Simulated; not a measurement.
Write the native input for the program that does the following.

```
Task                : relaxation of cell and atoms
Functional          : RPBE
Dispersion          : D3(BJ)
Potentials or basis : built-in PAW
Cutoff              : 420 eV (not typed: the program's choice for these potentials)
k mesh              : 7 × 7 × 5
Occupations         : fermi-dirac, width 0.05 eV
Spin                : no spin polarisation
```

Crystal: Ta2O5.

```
Ta O
1.0
     3.67700    0.00000    0.00000
     0.00000    3.89700    0.00000
     0.00000    0.00000    6.21700
Ta O
2 5
Direct
  0.00000 0.00000 0.00000
  0.50000 0.00000 0.50000
  0.00000 0.50000 0.00000
  0.50000 0.00000 0.00000
  0.50000 0.50000 0.50000
  0.00000 0.00000 0.68100
  0.00000 0.00000 0.31900
```

These files were run (other wordings do the same):

input.yaml

```yaml
crystal:
  lattice:
    - [3.677, 0.0, 0.0]
    - [0.0, 3.897, 0.0]
    - [0.0, 0.0, 6.217]
  atoms:
    - { symbol: Ta, position: [0.0, 0.0, 0.0] }
    - { symbol: Ta, position: [0.5, 0.0, 0.5] }
    - { symbol: O, position: [0.0, 0.5, 0.0] }
    - { symbol: O, position: [0.5, 0.0, 0.0] }
    - { symbol: O, position: [0.5, 0.5, 0.5] }
    - { symbol: O, position: [0.0, 0.0, 0.681] }
    - { symbol: O, position: [0.0, 0.0, 0.319] }
hamiltonian:
  xc: rpbe
  pseudopotentials: { kind: paw }
  dispersion: d3bj
kpoints:
  mp_grid: { grid: [7, 7, 5] }
scf:
  occupations: { method: fermi_dirac, width: 0.05 }
output:
  forces: true
  stress: true
  eigenvalues: true
  write_density: true
  write_potential: true
  elf: true
  volumetric_format: npy
relax:
  f_tol: 0.01
  max_steps: 40
  cell: { stress_tol: 0.05 }
```

Potentials or basis: built-in PAW.

Launch:

```console
$ dft run input.yaml --threads 4 --pin off --max-ram 11264MiB --backend cpu --events-out ev --progress --plain --runs-dir out
```

It gave:

- Relaxed volume: 12.76 Å³/atom
- Relaxed cell: a = 3.664 Å, b = 3.854 Å, c = 6.326 Å, α = 90.00°, β = 90.00°, γ = 90.00°
- Space group after relaxing (to 0.05 Å): Pmmm (No. 47)
- Energy gained by relaxing: 9.7 meV/atom
- Ionic steps: 8
- Pressure after relaxing: 0.0 GPa
- Band gap on the k mesh: 0.54 eV, indirect (least direct gap 0.76 eV)

Caveat: odd divisions of the mesh miss points on the zone boundary, where band edges often lie, so the gap on the mesh can be too wide; the plane-wave basis is chosen anew once the cell has moved, so the energies of steps on either side of that aren't comparable; the pressure holds a Pulay correction of +0.6 GPa for the finite cutoff; spin-orbit coupling is left out, which moves the levels of the heavy elements; the PAW data sets come from PBE, with cores solved anew for the run's functional, which leaves a small shift of forces and pressure.

Wall time 29 s on 4 threads of Arm Neoverse V1, on a shared host, peak memory 0.5 GiB.
